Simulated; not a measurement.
# Substitutions in Hg

These are results of DFT PBE+D3(BJ), scalar-relativistic, plane waves, PAW, not measurements. (420 eV cutoff, 15×15×8 k-mesh, Gaussian smearing of 0.10 eV, no spin polarisation)

Starting point, cell and atoms relaxed:

```yaml
crystal:
  lattice:
    - [3.35221, 0.00000, 0.00000]
    - [-1.67611, 2.90310, 0.00000]
    - [0.00000, 0.00000, 5.28617]
  atoms:
    - { symbol: Hg, position: [0.66667, 0.33333, 0.75000] }
    - { symbol: Hg, position: [0.33333, 0.66667, 0.25000] }
```

Each substitution replaces an element on all its sites; cell and atoms are then relaxed within the symmetry of the start. The crystals needn't be the stable forms of their compositions. Lengths are those of the primitive cell. Mesh and smearing follow each crystal's size and gap, and all runs are without spin polarisation.

Spin-orbit coupling is left out, which matters for the bands and energies of heavy elements.

Give the relaxed structure after Hg→Zn.

```yaml
crystal:
  lattice:
    - [2.60044, 0.00000, 0.00000]
    - [-1.30022, 2.25204, 0.00000]
    - [0.00000, 0.00000, 4.89872]
  atoms:
    - { symbol: Zn, position: [0.66667, 0.33333, 0.75000] }
    - { symbol: Zn, position: [0.33333, 0.66667, 0.25000] }
```
Symmetry: P6_3/mmc, No. 194, hexagonal system. Conventional cell: a = 2.600 Å, b = 2.600 Å, c = 4.899 Å, α = 90.00°, β = 90.00°, γ = 120.00°. Around Zn (site symmetry -6m2) lie 12 Zn at 2.60 to 2.87 Å.

Give the relaxed structure after Hg→Tl.

```yaml
crystal:
  lattice:
    - [3.52291, 0.00000, 0.00000]
    - [-1.76145, 3.05093, 0.00000]
    - [0.00000, 0.00000, 5.50698]
  atoms:
    - { symbol: Tl, position: [0.66667, 0.33333, 0.75000] }
    - { symbol: Tl, position: [0.33333, 0.66667, 0.25000] }
```
It takes space group P6_3/mmc (No. 194, hexagonal). The conventional cell has a = 3.523 Å, b = 3.523 Å, c = 5.507 Å, α = 90.00°, β = 90.00°, γ = 120.00°. Tl (site symmetry -6m2) is surrounded by 12 Tl at 3.42 to 3.52 Å.

Cost: 5 of the runs behind this (PBE+D3(BJ) cell relaxation; inputs of 2 atoms) took 15 s to 1.8 min of wall time each (median 28 s), on one thread of various Arm Neoverse and Intel Xeon processors (where recorded). Some hosts were shared, and the program was a development build.
